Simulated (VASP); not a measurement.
A calculation with VASP 6.6.1 of Ni3Sn (native input, structure from a POSCAR):

INCAR

```
  ALGO = Normal
  EDIFF = 1E-6
  ENCUT = 520
  GGA = RP
  ISIF = 2
  ISMEAR = 0
  ISPIN = 2
  LASPH = T
  LCHARG = F
  LMAXMIX = 4
  LORBIT = 11
  LREAL = F
  LWAVE = F
  MAGMOM = 0 1 1 1
  NBANDS = 34
  NELM = 120
  PREC = Accurate
  SIGMA = 0.05
```

The input KPOINTS:

```
k-points
0
Gamma
  8 8 8
```

File POSCAR:

```
Ni3Sn
1.0
    0.0000000000      2.9900000000      2.9900000000
    2.9900000000      0.0000000000      2.9900000000
    2.9900000000      2.9900000000      0.0000000000
Sn Ni
1 3
Direct
    0.0000000000      0.0000000000      0.0000000000
    0.7500000000      0.7500000000      0.7500000000
    0.2500000000      0.2500000000      0.2500000000
    0.5000000000      0.5000000000      0.5000000000
```

Potentials or basis: VASP PAW PBE potentials, release 54 (Sn_d, Ni).

Launch:

```bash
$ cat potpaw_PBE.54/Sn_d/POTCAR potpaw_PBE.54/Ni/POTCAR > POTCAR
$ mpirun -np 1 vasp_std > vasp.out
```

Write the same calculation in another form: ASE script, structure typed inline.

As run:

The input run.py:

```python
from ase import Atoms
from ase.calculators.vasp import Vasp
from ase.dft.bandgap import bandgap

atoms = Atoms(
    ['Sn', 'Ni', 'Ni', 'Ni'],
    cell=[[0.0, 2.99, 2.99], [2.99, 0.0, 2.99], [2.99, 2.99, 0.0]],
    scaled_positions=[[0.0, 0.0, 0.0], [0.75, 0.75, 0.75], [0.25, 0.25, 0.25], [0.5, 0.5, 0.5]],
    pbc=True,
)
atoms.set_initial_magnetic_moments([0.0, 1.0, 1.0, 1.0])
calc = Vasp(
    directory='calc',
    xc='rpbe',
    pp='PBE',
    setups='recommended',
    pp_version='54',
    prec='Accurate',
    encut=520,
    ediff=1e-06,
    ismear=0,
    sigma=0.05,
    lreal=False,
    lasph=True,
    nelm=120,
    algo='Normal',
    isif=2,
    lwave=False,
    lcharg=True,
    ispin=2,
    lorbit=11,
    lmaxmix=4,
    lelf=True,
    lvhar=True,
    kpts=[8, 8, 8],
    gamma=True,
    nbands=34,
)
atoms.calc = calc

print('energy (eV):', atoms.get_potential_energy())
print('free energy (eV):', atoms.get_potential_energy(force_consistent=True))
print('forces (eV/A):')
print(atoms.get_forces())
print('stress (eV/A^3, Voigt):', atoms.get_stress())
print('Fermi level (eV):', calc.get_fermi_level())
print('moment (muB):', atoms.get_magnetic_moment())
print('site moments (muB):', atoms.get_magnetic_moments())
gap, top, bottom = bandgap(calc)
print('band gap (eV):', gap, 'from (spin, k, band)', top, 'to', bottom)
```

Potentials or basis: VASP PAW PBE potentials, release 54 (Sn_d, Ni).

The run is started by

```bash
$ python run.py
```

Both were run:

|  | native input, structure from a POSCAR | ASE script, structure typed inline |
| --- | --- | --- |
| Pressure | 1.1 GPa | 1.1 GPa |
| Band gap on the k mesh | none (metal or under the smearing width) | none (metal or under the smearing width) |
| Net moment | 0.00 μB per cell | 0.00 μB per cell |
| Valence electrons inside the program's atomic spheres | Sn 12.46; Ni 9.28, 9.17 | Sn 12.46; Ni 9.28, 9.17 |

Keys that steer only the numerical path or the files written may differ.

Caveat: the PAW data sets were made with another functional, which shifts forces and pressure a little.

Timing: of two timed runs behind this (RPBE single point; inputs of 4 atoms), the shorter needed 52 s of wall time and the longer 57 s, on one MPI rank of Intel Xeon 6975P-C (Granite Rapids). The hosts were shared with other jobs, which can slow a run.
